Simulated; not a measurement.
CuO:

```
Cu O
1.0
     2.34185   -1.71130    0.00000
    -1.49182   -1.71130   -5.05787
     2.34185    5.13390    0.00000
Cu O
4 4
Direct
  0.32133 0.95658 0.29054
  0.67867 0.04342 0.70946
  0.32256 0.52186 0.68365
  0.67744 0.47814 0.31635
  0.41767 0.70732 0.00990
  0.41393 0.79268 0.65850
  0.22494 0.34817 0.07342
  0.94346 0.15183 0.25818
```

The cell isn't the ideal one: a zone-boundary wave of random shape, sigma 0.4 Å.

Base run:

- Program: an electronic-structure code
- Functional: LDA
- Potentials or basis: built-in PAW
- Cutoff: 420 eV (not typed: the program's choice for these potentials)
- k mesh: 9 × 5 × 5
- Occupations: fermi-dirac, width 0.05 eV
- Spin: no spin polarisation
- Hubbard terms: Cu d U = 3 eV

Its results: band gap on the k mesh none (metal or under the smearing width); pressure 41.1 GPa; largest force 15.404 eV/Å.

Question: The run is repeated on the same cell with these changes: hubbard terms from Cu d U = 3 eV to none; hubbard projectors from ortho-atomic (the default) to none. What comes out?

Answer: Band gap on the k mesh none (metal or under the smearing width); pressure 39.5 GPa; largest force 14.900 eV/Å.

Caveats: the pressure on the cell as given is tens of GPa; the run has no spin polarisation; the PAW data sets come from PBE, with cores solved anew for the run's functional, which leaves a small shift of forces and pressure; forces of over 1 eV/Å show positions far from the minimum, so gaps and moduli don't describe the material at rest; U without spin polarisation on a metal has little footing (some runs); semilocal functionals often make such compounds metallic where correlation or magnetic order opens a gap, which also shifts bond lengths (some runs).

Wall times with 8 atoms in the input: LDA band structure, 39 s; LDA+U band structure, 48 s. They ran on 4 threads of Arm Neoverse V2. Launch command: `dft run input.yaml --threads 4 --pin off --max-ram 11264MiB --backend cpu --events-out ev --progress --plain --runs-dir out`. The times give a sense of scale, and aren't a controlled comparison. The hosts were shared, so the times are rough. The program was a development build.
